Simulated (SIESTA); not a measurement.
MgTe:

```
Te Mg
1.0
     4.52000    0.00000    0.00000
    -2.26000    3.91443    0.00000
     0.00000    0.00000    7.33000
Te Mg
2 2
Direct
  0.66667 0.33333 0.88500
  0.33333 0.66667 0.38500
  0.66667 0.33333 0.50000
  0.33333 0.66667 0.00000
```

Program: SIESTA 5.4.2. Alike in all runs: task single point; no spin polarisation; cell as given; k mesh 7 × 7 × 4; smearing fermi-dirac 0.05 eV; grid cutoff 800 Ry; energy shift 0.003 Ry.

Order these runs on this cell by their band gap on the k mesh, lowest first.
A. level RPBE; potentials or basis PseudoDojo 0.4 standard (PBE files), DZP (energy shift 0.003 Ry; two zetas on semicore shells)
B. level LDA; potentials or basis PseudoDojo 0.4 standard (LDA files), DZP (energy shift 0.003 Ry; two zetas on semicore shells)
C. level AM05; potentials or basis PseudoDojo 0.4 standard (PBEsol files), DZP (energy shift 0.003 Ry; two zetas on semicore shells)

B (2.35 eV), C (2.52 eV), A (2.68 eV).

Caveats: spin-orbit coupling is left out, which moves the levels of the heavy elements; an odd mesh through Γ misses points on the zone boundary, where band edges often lie; the basis of atomic orbitals isn't converged, which shifts pressures, moduli and gaps.

Runs at the PBE level aren't shown here.

Wall-clock times with 4 atoms in the input: LDA single point, 47 s; AM05 single point, 55 s; RPBE single point, 56 s. They ran on one thread of AMD EPYC 7R43 (Zen 3). This isn't a like-for-like benchmark. The hosts were shared, so the times are rough.
